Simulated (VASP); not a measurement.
TaO2: single point with HSE06

TaO2:

```
Ta O
1.0
     4.95233    0.00000    0.00000
     0.00000    4.95233    0.00000
     0.00000    0.00000    2.85502
Ta O
2 4
Direct
  0.00000 0.00000 0.50000
  0.50000 0.50000 0.00000
  0.71329 0.28671 0.50000
  0.28671 0.71329 0.50000
  0.21329 0.21329 0.00000
  0.78671 0.78671 0.00000
```

The cell comes from a database or a generator and needn't be the stable form of this composition.

```
Program                            : VASP 6.6.1
Task                               : single point
Functional                         : HSE06
Potentials or basis                : VASP PAW PBE potentials, release 64 (Ta_pv, O)
Cutoff                             : 520 eV
k mesh                             : 4 × 4 × 8
Occupations                        : gaussian, width 0.1 eV
Spin                               : no spin polarisation
Grid for exact exchange (PRECFOCK) : Fast
Screening parameter                : 0.2 1/A
Further INCAR settings             : ALGO = Normal; EDIFF = 1e-07; NBANDS = 32
```

| Quantity | Value |
| --- | --- |
| Pressure | -0.3 GPa |
| Largest force | 0.032 eV/Å |
| Band gap on the k mesh | none (metal or under the smearing width) |

Forces on the atoms (eV/Å):
```
Ta   0.000  0.000  0.000
Ta   0.000  0.000  0.000
O    0.023 -0.023  0.000
O   -0.023  0.023  0.000
O    0.023  0.023  0.000
O   -0.023 -0.023  0.000
```

Stress tensor (GPa, compression positive):
```
-0.25  0.00  0.00
 0.00 -0.25  0.00
 0.00  0.00 -0.55
```

Levels at points of the mesh, in eV from the Fermi level:
```csv
k point,band 21,band 22,band 23,band 24,band 25,band 26
"(0.00, 0.00, 0.00)",-5.14,-4.61,-2.58,-2.14,0.66,2.00
"(0.50, 0.00, 0.00)",-5.40,-5.40,-1.54,-1.54,2.62,2.62
"(0.50, 0.50, 0.00)",-5.52,-5.52,-2.39,-2.39,2.06,2.06
"(0.00, 0.00, 0.50)",-5.98,-5.98,1.25,1.25,1.80,1.80
"(0.50, 0.00, 0.50)",-5.77,-5.77,-0.60,-0.60,2.50,2.50
"(0.50, 0.50, 0.50)",-5.35,-5.35,0.72,0.72,1.27,1.27
```

Run time: 90 min on 1 thread of Intel(R) Xeon(R) 6975P-C (Granite Rapids), on a shared host, peak memory 0.35 GiB.

Caveat: the PAW data sets were made with another functional, which shifts forces and pressure a little. Spin-orbit coupling is left out, which matters for the levels of Ta.
